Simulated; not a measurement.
Cu on a K site in KNbO₃

All numbers below come from an electronic-structure code, DFT PBE, scalar-relativistic, plane waves, PAW. (420 eV cutoff, 2×2×2 k-mesh, Gaussian smearing of 0.01 eV, collinear spin)

Host crystal, relaxed:

```yaml
crystal:
  lattice:
    - [3.99308, 0.00000, 0.00000]
    - [0.00000, 3.99308, 0.00000]
    - [0.00000, 0.00000, 4.22059]
  atoms:
    - { symbol: K, position: [0.50000, 0.50000, 0.50650] }
    - { symbol: Nb, position: [0.00000, 0.00000, 0.02429] }
    - { symbol: O, position: [0.50000, 0.00000, 0.97260] }
    - { symbol: O, position: [0.00000, 0.50000, 0.97260] }
    - { symbol: O, position: [0.00000, 0.00000, 0.45881] }
```

Supercell of 40 atoms, rows in host cell vectors: 0 0 -2; 2 0 -1; 0 -2 -1. Atoms relax at the host's cell, keeping the symmetry that the supercell leaves at the site. The cell is small, so energies carry finite-size errors of tenths of an eV. The host's Kohn–Sham gap is 1.59 eV.

Starting moments were lost in some runs.

Defect: Cu on a K site at (0.500, 0.500, 0.507) of the host cell, charge 0.

(1) Give the relaxed supercell.

## Answers

(1)
```xyz
40
Lattice="0.0000 0.0000 -8.4412 7.9862 0.0000 -4.2206 0.0000 -7.9862 -4.2206" Properties=species:S:1:pos:R:3 pbc="T T T"
Cu    1.9965   -1.9965   -5.1530
K     1.9965   -1.9965  -10.4929
K     1.9965   -5.9891   -6.3329
K     1.9965   -5.9901  -10.5534
K     5.9891   -1.9965   -6.3329
K     5.9901   -1.9965  -10.5534
K     5.9896   -5.9896  -10.5491
K     5.9896   -5.9896  -14.7697
Nb    0.0259   -3.9672   -8.3409
Nb   -0.0341   -4.0272   -4.1604
Nb   -0.0341    0.0341   -4.1604
Nb    0.0259   -0.0259   -8.3409
Nb    3.9672   -3.9672   -8.3409
Nb    4.0272   -4.0272  -12.6016
Nb    3.9672   -0.0259   -8.3409
Nb    4.0272    0.0341   -4.1604
O     1.9965   -3.9922   -4.3982
O     1.9965   -4.0102   -8.5951
O     1.9965    0.0171   -8.5951
O     1.9965   -0.0009   -4.3982
O     5.9954   -3.9939  -12.8016
O     5.9839   -3.9939   -8.5810
O     5.9954    0.0008   -4.3604
O     5.9839    0.0008   -8.5810
O     0.0009   -1.9965   -4.3982
O    -0.0171   -1.9965   -8.5951
O    -0.0008   -5.9954   -4.3604
O    -0.0008   -5.9839   -8.5810
O     3.9922   -1.9965   -4.3982
O     4.0102   -1.9965   -8.5951
O     3.9939   -5.9839   -8.5810
O     3.9939   -5.9954  -12.8016
O     4.0044   -4.0044   -6.5212
O     3.9908   -3.9908  -10.7691
O     3.9908   -0.0023   -2.3279
O     4.0044    0.0113   -6.5212
O     0.0023   -3.9908   -2.3279
O    -0.0113   -4.0044   -6.5212
O     0.0023   -0.0023   -2.3279
O    -0.0113    0.0113   -6.5212
```
Around the defect: 4 O at 2.13 Å, 4 Nb at 3.04 Å. The run ended with a moment of 0.25 μB, which may not be the ground spin state.

Wall time of the runs with 40 atoms in the input, where recorded: PBE single point, 4.4 s; PBE relaxation, 3.4 min. They ran on 4 threads of Intel Xeon 6975P-C (Granite Rapids). Launch command: `dft run input.yaml --threads 4 --pin off --max-ram 6144MiB --backend cpu --events-out ev --progress --plain --runs-dir out`. This isn't a like-for-like benchmark. The machines were shared, so the times are rough. The program was a development build.
